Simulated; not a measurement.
Sb: relaxation of cell and atoms with PBEsol

The system is Sb.

```xyz
4
Lattice="-4.0300 4.0300 2.0255 4.0300 -4.0300 2.0255 4.0300 4.0300 -2.0255" Properties=species:S:1:pos:R:3 pbc="T T T"
Sb    1.2192    5.2492    0.0000
Sb    2.8108    1.2192    0.0000
Sb    2.8108   -1.2192    2.0255
Sb    1.2192    2.8108    2.0255
```

This isn't the form of Sb at room conditions, which is rhombohedral.

```
Program             : unnamed code
Task                : relaxation of cell and atoms
Functional          : PBEsol
Potentials or basis : all-electron LAPW, scalar-relativistic
Basis error allowed : 0.002 eV/atom
k mesh              : 7 × 7 × 7
Occupations         : fermi-dirac, width 0.05 eV
Spin                : no spin polarisation
Target pressure     : 30 GPa
```

```json
{
  "Relaxed volume": "21.96 Å³/atom",
  "Relaxed cell": "a = 4.851 Å, b = 4.851 Å, c = 4.851 Å, α = 109.26°, β = 109.26°, γ = 109.89°",
  "Space group after relaxing (to 0.05 Å)": "I4/mcm (No. 140)",
  "Energy change on relaxing (the enthalpy is what falls)": "+253.9 meV/atom",
  "Ionic steps": "23",
  "Pressure after relaxing": "30.0 GPa"
}
```

Stress tensor (GPa, compression positive):
```
29.96  0.00  0.00
 0.00 29.96  0.00
 0.00  0.00 30.04
```

The path:
```
step  energy change (eV)  largest force (eV/Å)  volume (Å³)
   1              0.0000                0.0435       131.58
   2              0.4400                0.1994       113.11
   3              1.8065                0.1953        99.16
   4              2.5065                0.0412        93.13
   5              2.4837                0.0818        91.59
   6              2.5932                0.3678        89.23
   7              2.5043                0.6335        87.16
   8              2.2794                0.7225        86.20
   9              1.9857                0.3946        85.62
  10              2.2875                0.5143        82.98
  11              1.6849                0.2457        85.60
  12              1.6463                0.0761        85.69
  13              1.6710                0.0019        85.55
  14              1.5427                0.0022        85.55
  15              1.5661                0.0016        85.39
  16              1.5595                0.0248        85.41
  17              1.5540                0.1606        85.40
  18              1.4092                0.0969        86.07
  19              1.2968                0.0924        86.56
  20              1.0269                0.0602        87.85
  21              0.9849                0.0015        88.02
  22              1.0162                0.0015        87.86
  23              1.0158                0.0015        87.86
```

Final structure:
```
Sb
1.0
    -2.80770    2.80770    2.78618
     2.80770   -2.80770    2.78618
     2.80770    2.80770   -2.78618
Sb
4
Direct
  0.72379 0.22379 0.94757
  0.22379 0.27621 0.50000
  0.27621 0.77621 0.05243
  0.77621 0.72379 0.50000
```

Run time: 5.5 min on 2 threads of Arm Neoverse V2, with other jobs on the host, peak memory 0.56 GiB.

Caveat: the volume moved by over 15 %. Spin-orbit coupling is left out, which matters for the levels of Sb.
